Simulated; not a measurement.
## MoS2 under changes of volume

One of the cells (50.735 Å³/atom); the others are scaled copies at fixed shape and fractional positions:

```xyz
3
Lattice="3.1841 0.0000 0.0000 -1.5921 2.7575 0.0000 0.0000 0.0000 17.3346" Properties=species:S:1:pos:R:3 pbc="T T T"
Mo    0.0000    0.0000    0.0000
S     0.0000    1.8384   15.7833
S     0.0000    1.8384    1.5513
```

- Program: an electronic-structure code
- Functional: r2SCAN
- Potentials or basis: all-electron LAPW, scalar-relativistic
- Cutoff: 241 eV (chosen from the basis error)
- Basis error allowed: 0.002 eV/atom
- k mesh: 10 × 10 × 2
- Occupations: fermi-dirac, width 0.05 eV
- Spin: no spin polarisation

```csv
volume (Å³/atom),energy over the lowest point (meV/atom),gap on the mesh (eV),largest force (eV/Å)
47.690,34.31,2.00,1.166
48.705,14.79,1.94,0.753
49.720,3.63,1.87,0.371
50.735,0.00,1.82,0.018
51.749,3.12,1.76,0.309
52.764,12.30,1.71,0.611
53.779,?,?,?
```

Question: What does the run at 53.779 Å³/atom give?

Answer: Energy over the lowest point 26.93 meV/atom; gap on the mesh 1.66 eV; largest force 0.890 eV/Å.

Worked out: A Birch-Murnaghan fit of order 3 (a polynomial in V^(-2/3)) to the other rows has its minimum at 50.76 Å³/atom with B0 = V·E''(V) = 53 GPa and B' = 4.4 at fixed shape and positions, which overstates the stiffness. It gives 26.94 meV/atom at 53.779 Å³/atom, against the run's 26.93. A straight line through the other rows of the gap, of slope -2.88 eV per unit of ln V, extrapolates to 1.65 eV, against the run's 1.66.

Energies are extrapolated to zero smearing.

A mesh can miss the band edges. Spin-orbit coupling on Mo is left out.

Time and hardware: 7 timed runs behind this (r2SCAN single point; inputs of 3 atoms) needed 30 to 32 s of wall time each (median 32 s), on 2 threads of Arm Neoverse V2. Launch command: `dft run input.yaml --threads 2 --pin off --max-ram 8192MiB --backend cpu --events-out ev --progress --plain --runs-dir out`. The hosts were shared, and the program was a development build.
